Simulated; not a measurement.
CoGe (C2/m)

Theory: DFT PBE, scalar-relativistic, plane waves, PAW.

Settings: cutoff 420 eV, Γ-centred mesh 10×10×8 on the computed 8-atom cell, Gaussian smearing of 0.10 eV; no spin polarisation.

The structure is relaxed at this level of theory with its symmetry kept. Whether it is the stable form of this composition wasn't checked.

```
Co Ge
1.0
     5.85912   -1.87929    0.00888
     5.85912    1.87929    0.00888
    -0.80279    0.00000    4.86235
Co Ge
4 4
Direct
  0.00000 0.00000 0.00000
  0.00000 0.00000 0.50000
  0.80397 0.80397 0.67428
  0.19603 0.19603 0.32572
  0.81674 0.81674 0.18241
  0.18326 0.18326 0.81759
  0.56884 0.56884 0.28014
  0.43116 0.43116 0.71986
```

```json
{
  "Space group": "C2/m (No. 12)",
  "Volume per atom": "13.39 Å³",
  "Formation energy from the elements' standard states (uncorrected)": "-0.205 eV/atom",
  "Kohn–Sham band gap": "none (metal)",
  "Density of states at the Fermi level": "4.36 states/eV per cell",
  "Löwdin character within 0.5 eV of the Fermi level": "Co 3d 79 %, Ge 4p 15 %",
  "Bader charges (e)": "Co (1 in the cell) -0.15, Co (1 in the cell) -0.18, Co (2 in the cell) -0.16, Ge (2 in the cell) 0.14, Ge (2 in the cell) 0.19"
}
```

A ferromagnetic start lost its moments in a first run, so spin was left out; other magnetic orders weren't tried.

Time and hardware: 3 timed runs behind this (inputs of 2 to 8 atoms) took 1.4 s to 6 min of wall time each, on 1 to 2 threads of Arm Neoverse V1 (where recorded). Of these: PBE single point, 6 min on 2 threads. Some hosts were shared, so the times are rough. The program was a development build.
